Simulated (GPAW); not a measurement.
Fe: relaxation of cell and atoms with revPBE+D3(BJ)

Crystal: Fe.

```
Fe
1.0
    -1.44300    1.44300    1.44300
     1.44300   -1.44300    1.44300
     1.44300    1.44300   -1.44300
Fe
1
Direct
  0.00000 0.00000 0.00000
```

```
Program             : GPAW 26.7.0
Task                : relaxation of cell and atoms
Functional          : revPBE
Dispersion          : D3(BJ)
Potentials or basis : the program's PAW data sets (release 1.2.1) made for this functional
Cutoff              : 600 eV
Basis               : pw
k mesh              : 13 × 13 × 13
Occupations         : fermi-dirac, width 0.05 eV
Spin                : collinear spin, ferromagnetic start
Starting moments    : [3.0] μB
Maxiter             : 150
Optimizer           : BFGS
Fmax                : 0.05 eV/Å
Max steps           : 40
Convergence         : density=1e-05 forces=0.0001
```

* Relaxed volume: 11.13 Å³/atom
* Relaxed cell: a = 2.437 Å, b = 2.437 Å, c = 2.437 Å, α = 109.47°, β = 109.47°, γ = 109.47°
* Space group after relaxing (to 0.05 Å): Im-3m (No. 229)
* Energy gained by relaxing: 38.5 meV/atom
* Ionic steps: 4
* Pressure after relaxing: -0.2 GPa
* Band gap on the k mesh: none (metal or under the smearing width)
* Net moment: 2.11 μB per cell
* Site moments: Fe +2.15 μB
* Dispersion energy per atom: -0.697 eV

The path:
```tsv
step	energy change (eV)	largest force (eV/Å)	pressure (GPa)	volume (Å³)
1	0.0000	0.0000	-12.13	12.02
2	-0.0282	0.0000	-7.28	11.56
3	-0.0367	0.0000	3.25	10.96
4	-0.0385	0.0000	-0.25	11.13
```

Final structure:
```
Fe
1.0
    -1.40672    1.40672    1.40672
     1.40672   -1.40672    1.40672
     1.40672    1.40672   -1.40672
Fe
1
Cartesian
  0.0000 0.0000 0.0000
```

Levels at points of the mesh, in eV from the Fermi level:
Spin up:
```csv
k point,band 2,band 3,band 4,band 5,band 6,band 7,band 8
"(0.00, 0.00, 0.00)",-2.34,-2.34,-2.34,-1.13,-1.13,25.02,25.02
```
Spin down:
```
           k point  band 1  band 2  band 3  band 4  band 5  band 6
(0.00, 0.00, 0.00)   -8.55   -0.50   -0.50   -0.50    1.66    1.66
```

Wall time 76 s on 1 thread of Arm Neoverse V1, on a shared host, peak memory 0.19 GiB.

Caveat: each step starts from the last one's moments, so a moment once lost doesn't come back; the real-space grid changes only in steps as the cell moves; pairwise dispersion overbinds metals, which lowers pressure and volume.
